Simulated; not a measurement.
## Self-consistent states of MnCN₂ (R-3m)

Computed with an electronic-structure code (plane waves, PAW): PBE+U, U_eff = 4.0 eV (Dudarev form) on Mn d, fully localised double counting, scalar-relativistic datasets, 420 eV, PAW set soft_2, 7×7×7 mesh, Gaussian smearing of 0.05 eV.

```xyz
4
Lattice="1.6792 0.9695 4.7823 -1.6792 0.9695 4.7823 0.0000 -1.9389 4.7823" Properties=species:S:1:pos:R:3 pbc="T T T"
Mn    0.0000    0.0000    0.0000
C     0.0000    0.0000    7.1734
N     0.0000    0.0000    8.3996
N     0.0000    0.0000    5.9472
```

The structure is that of a measured cell (COD), unrelaxed.

Cell and atoms stay fixed, and the cell was started in 6 ways, without spin–orbit coupling. The starts were built for 5 d electrons on Mn, a formal count that the converged states needn't keep. Starting moments of the plain starts: Mn1 5.00 μB (atoms counted from 1).

Energies count from the lowest free state found; constrained states (a lock kept on the moments, or spin off) can lie above or below free ones. A natural orbital (eigenvector of a shell's occupation matrix) is counted as filled above 0.75 (0.9 in a metal) and as partly filled from 0.35 up to that; ↑ and ↓ are the spin channels.

| state | reached from | ΔE (meV/atom) | gap (eV) | P (GPa) | cell spin moment (μB) | site spin moments (μB) | shell filling | Hubbard energy (eV/cell) | flags |
| --- | --- | --- | --- | --- | --- | --- | --- | --- | --- |
| 1 | random orbitals: random mixtures, one electron fewer (draw 7); typed shells with each spin channel wholly full or empty (5+0 electrons), held for 12 iterations; natural orbitals of the symmetric run, filled by rank; 2 more | 0.0 | 2.11 | 5.3 | 5.00 | Mn 4.29 | Mn 5↑ 0↓, 5.21 e | 0.53 | – |
| 2 | random orbitals: single harmonics, lower spin (3+2 electrons) (draw 4) | 622.5 | 1.19 | -5.0 | 1.00 | Mn 0.90 | Mn 3↑ 2↓, 5.46 e | 0.99 | – |

The lowest free state (state 1) has 5 d electrons in filled orbitals, 5 of them unpaired, the high-spin filling, a gap of 2.11 eV and a whole-number cell moment of 5 μB, as a collinear insulator must have. Its natural occupations are Mn1 spin up: 0.98 0.98 1.00 1.00 1.00; Mn1 spin down: 0.01 0.02 0.02 0.10 0.10. Since all bands are wholly filled or empty, the fractional occupations (0.10) come from mixing of the shell with the neighbours' orbitals (covalency), not from partly filled bands.

State 2 lies 622.5 meV/atom higher, or 2.49 eV per cell. It has 5 filled d spin orbitals, 1 more of one spin than of the other, a gap of 1.19 eV and a whole-number cell moment of 1 μB, as a collinear insulator must have; natural occupations Mn1 spin up: 0.11 0.16 0.99 0.99 0.99; Mn1 spin down: 0.02 0.08 0.13 0.98 0.99. On Mn1, N↑ − N↓ is 1.04 in size in state 2 against 4.71 in state 1: with fewer parallel spins, state 2 lacks part of the exchange energy behind Hund's first rule. With J = 0 the Hubbard energy is (U/2) Σ λ(1 − λ), a penalty on fractional natural occupations. The sums Σ λ(1 − λ) over the cell's shells are 0.27 for state 1 and 0.50 for state 2, which at U/2 = 2.00 eV give 0.53 and 0.99 eV per cell. Of the difference of 2.49 eV per cell, the Hubbard term gives 0.46 eV and all other terms 2.03 eV, so the Hubbard term itself makes little of it, though U shapes both states. The other terms are taken on each state's own density, so they aren't the result of a run without U.

With one Mn ion in the cell, Mn moments can't oppose each other.

In the lowest free state the fixed cell carries a pressure of 5.3 GPa and forces up to 0.44 eV/Å; relaxing would change energies and could change the order of close states.

Other starts might reach a lower state still. U is one value of a scan, not fitted to this compound, so the states needn't resemble the real material's. A gap on the mesh alone may shrink between mesh points. Site moments are integrated in small spheres and here fall short of the shell's N↑ − N↓.

Run times: 11 timed runs behind this (inputs of 4 atoms) took 5.5 to 48 s of wall time each (median 9.2 s), on 2 threads of Intel Xeon Platinum 8488C (Sapphire Rapids). Launch command: `dft run input.yaml --threads 2 --pin off --max-ram 3072MiB --backend cpu --events-out ev --progress --plain --runs-dir out`. The hosts were shared, so the times are rough. The program was a development build.
